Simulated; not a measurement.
Space group I4/mmm (No. 139). a = 4.357 Å, b = 4.357 Å, c = 10.168 Å, α = 90.00°, β = 90.00°, γ = 90.00°
```json
{"atom": "Ca", "site": "2a", "symmetry": "4/mmm", "x": "0.0000", "y": "0.0000", "z": "0.0000"}
{"atom": "Ge", "site": "4e", "symmetry": "4mm", "x": "0.0000", "y": "0.0000", "z": "0.3751"}
{"atom": "Pd", "site": "4d", "symmetry": "-4m2", "x": "0.0000", "y": "0.5000", "z": "0.2500"}
```

Equation of state of this CaGe2Pd2 structure (not necessarily the ground state), with shape and atoms relaxed at each volume where symmetry leaves them free. It has no gap at any of these volumes. The calculation used an electronic-structure code, DFT PBE, scalar-relativistic, plane waves, PAW.

Settings: cutoff 420 eV, Γ-centred mesh 12×12×12 on the computed 5-atom cell, Gaussian smearing of 0.10 eV; no spin polarisation.

```tsv
V (Å³/atom)	E − E(largest V) (meV/atom)	P (GPa)
16.985	52.34	14.56
17.564	8.19	9.99
18.143	-20.76	6.10
18.722	-36.73	2.80
19.301	-41.69	0.00
19.880	-37.44	-2.32
20.459	-25.54	-4.24
21.231	0.00	-6.27
```

Fit a third-order Birch–Murnaghan equation to E(V).

V0 = 19.31 Å³/atom, B0 = 84 GPa, B0' = 4.8.

Cost: 8 runs of about 23 core-minutes in all, on Arm Neoverse V1 (shared hosts).